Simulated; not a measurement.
Input and command of a plane-wave DFT calculation:

```yaml
crystal:
  lattice:
    - [3.8677060746, 0.0, 0.0]
    - [-1.9338530373, 3.349531715, 0.0]
    - [0.0, 0.0, 28.1417730749]
  atoms:
    - { symbol: Si, position: [0.3817373298, 0.6182626702, 0.263078946] }
    - { symbol: Si, position: [0.0481182361, -0.0481182361, 0.2862138002] }
    - { symbol: Si, position: [0.0508898306, -0.0508898306, 0.3709315029] }
    - { symbol: Si, position: [0.7173940351, 0.2826059649, 0.3980145884] }
    - { symbol: Si, position: [0.7189952341, 0.2810047659, 0.4828372344] }
    - { symbol: Si, position: [0.3894873042, 0.6105126958, 0.5145074843] }
basis:
  ecutwfc: 420
kpoints:
  mp_grid: { grid: [9, 9, 1] }
hamiltonian:
  xc: pbe
scf:
  occupations: { method: gaussian, width: 0.1 }
output:
  forces: true
  stress: true
  eigenvalues: true
  write_density: true
  write_potential: true
  elf: true
  volumetric_format: npy
efield:
  axis: 3
  dipole_correction: true
  ramp_width: 0.04
```

```bash
dft run input.yaml --threads 4 --pin off --max-ram 10240MiB --backend cpu --events-out ev --progress --plain --runs-dir out
```

Processor: Intel(R) Xeon(R) Platinum 8259CL CPU @ 2.50GHz (Skylake/Cascade Lake), 4 threads, on a host shared with other jobs.

Q: How long does it run, and how much memory does it take?

A: About 7.7 s on 4 threads of Intel(R) Xeon(R) Platinum 8259CL CPU @ 2.50GHz (Skylake/Cascade Lake) (shared host), peak memory 0.7 GiB. It solves 18 bands at 25 k points (the mesh reduced by the symmetry that the task leaves, which can be less than the crystal's) with about 7175 plane waves, in 8 SCF iterations.
